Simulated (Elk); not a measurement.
# Where the states of YN lie

Space group Fm-3m (No. 225). a = 4.897 Å, b = 4.897 Å, c = 4.897 Å, α = 90.00°, β = 90.00°, γ = 90.00°
```tsv
atom	site	symmetry	x	y	z
Y	4a	m-3m	0.0000	0.0000	0.0000
N	4b	m-3m	0.5000	0.0000	0.0000
```

The runs use the primitive cell with vectors (0.000, 2.448, 2.448), (2.448, 0.000, 2.448), (2.448, 2.448, 0.000) Å, to which the k mesh refers.

Structure from Materials Project entry mp-2114 (possibly hypothetical), not relaxed further.

Computed with DFT, PBE, all-electron APW+lo, Dirac cores, scalar-relativistic bands in Elk 11.2.3 with local patches.

Settings: a Γ-centred 12×12×12 k mesh, Fermi–Dirac smearing of 0.0544 eV, R·Kmax = 8 on the mean sphere radius, lmax = 10, no spin polarisation; no run of a second program bears this one out, and levels, gaps and moments can depend on Elk's basis and start.

Task: Which of the resolved shells contributes most in the top eV of the valence band?

Result: N p, with 55 % of all states there; Y d follows with 8 %.

Task: Tabulate the density of states.

Result: States per eV and cell, averaged over 0.4 eV, from -4.1 to 3.8 eV, with energies (bin centres) from the valence-band top; empty bins are left out. The partial columns, the largest 4 alone, are parts inside the muffin-tin spheres by angular momentum, or the part between the spheres (interstitial), summed over atoms of an element.
```csv
E (eV),total,N p,interstitial,Y d,Y p
-4.0,0.11,0.04,0.05,0.01,0.00
-3.6,0.47,0.17,0.22,0.04,0.01
-3.2,1.05,0.40,0.46,0.10,0.02
-2.8,1.36,0.56,0.57,0.12,0.03
-2.4,1.25,0.55,0.49,0.12,0.04
-2.0,2.52,1.21,0.86,0.34,0.07
-1.7,3.92,1.90,1.34,0.47,0.17
-1.3,2.63,1.31,0.89,0.28,0.11
-0.9,1.51,0.81,0.49,0.14,0.05
-0.5,0.64,0.37,0.19,0.04,0.02
-0.1,0.09,0.05,0.02,0.00,0.00
0.3,0.01,0.00,0.00,0.00,0.00
0.7,0.07,0.01,0.03,0.03,0.00
1.0,0.16,0.02,0.07,0.06,0.00
1.4,0.24,0.03,0.11,0.10,0.00
1.8,0.33,0.04,0.14,0.13,0.00
2.2,0.41,0.05,0.18,0.17,0.00
2.6,0.53,0.07,0.22,0.23,0.00
3.0,0.70,0.09,0.28,0.31,0.00
3.4,0.81,0.11,0.32,0.36,0.00
3.7,0.89,0.12,0.34,0.40,0.00
```

Time and hardware: the Elk run behind this (2 atoms in its input) needed 72 s of wall time on one thread (processor not recorded).
